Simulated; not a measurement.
The calculation used an electronic-structure code, DFT PBE, scalar-relativistic, plane waves, PAW. Cutoff 420 eV, Γ-centred meshes of about 0.25 Å⁻¹ or finer for metals and 0.3 Å⁻¹ for insulators (2π included), Gaussian smearing. Collinear spin where magnetic atoms keep a moment.

All energies are static (0 K, no zero-point motion).

Two relaxed structures of MnSi:

A. (no moments)

Space group Pm-3m (No. 221). a = 2.795 Å, b = 2.795 Å, c = 2.795 Å, α = 90.00°, β = 90.00°, γ = 90.00°
```json
{"atom": "Mn", "site": "1b", "symmetry": "m-3m", "x": "0.5000", "y": "0.5000", "z": "0.5000"}
{"atom": "Si", "site": "1a", "symmetry": "m-3m", "x": "0.0000", "y": "0.0000", "z": "0.0000"}
```

B. (ferromagnetic moments up to 1.0 μB)

Space group P2_13 (No. 198). a = 4.518 Å, b = 4.518 Å, c = 4.518 Å, α = 90.00°, β = 90.00°, γ = 90.00°
```json
{"atom": "Mn", "site": "4a", "symmetry": ".3.", "x": "0.1364", "y": "0.1364", "z": "0.1364"}
{"atom": "Si", "site": "4a", "symmetry": ".3.", "x": "0.8452", "y": "0.8452", "z": "0.8452"}
```

**Question.** Which form is favoured at zero pressure, and by what margin per atom?

**Answer.** B is lower, by 138 meV/atom. A has the caesium chloride type, space group Pm-3m (No. 221), 10.9 Å³/atom and no gap on its mesh; B has the FeSi (B20) type, space group P2_13 (No. 198), 11.5 Å³/atom and no gap. Counting Si atoms around Mn (those within 1.25 times the shortest such distance or 1.15 times the sum of covalent radii, 1.27 where that leaves under three), A has Mn 8 and B has Mn 7. Their magnetic states differ too, which can make part of the margin. The lower one is the more open, so pressure narrows the difference. Both come from trial cells of a structure search. B has the structure into which a cell as deposited in COD relaxes.

Trial moments fell under 0.15 μB along the way in Pm-3m; another start might hold them. With atoms moved at random, B came back. A had no clear such test and can be a saddle point.

Wall-clock times, where recorded: PBE cell relaxation (4 runs, 2 to 8 atoms), 3.5 to 81 s each on one thread; PBE phonon run, 15 min on 3 threads. They ran on Intel Xeon 6975P-C (Granite Rapids). Launch command of the longest: `dft run input.yaml --threads 3 --pin off --max-ram 7680MiB --backend cpu --events-out ev --progress --plain --runs-dir out`. Each time covers all that its run computed. The hosts were shared, and the program was a development build.
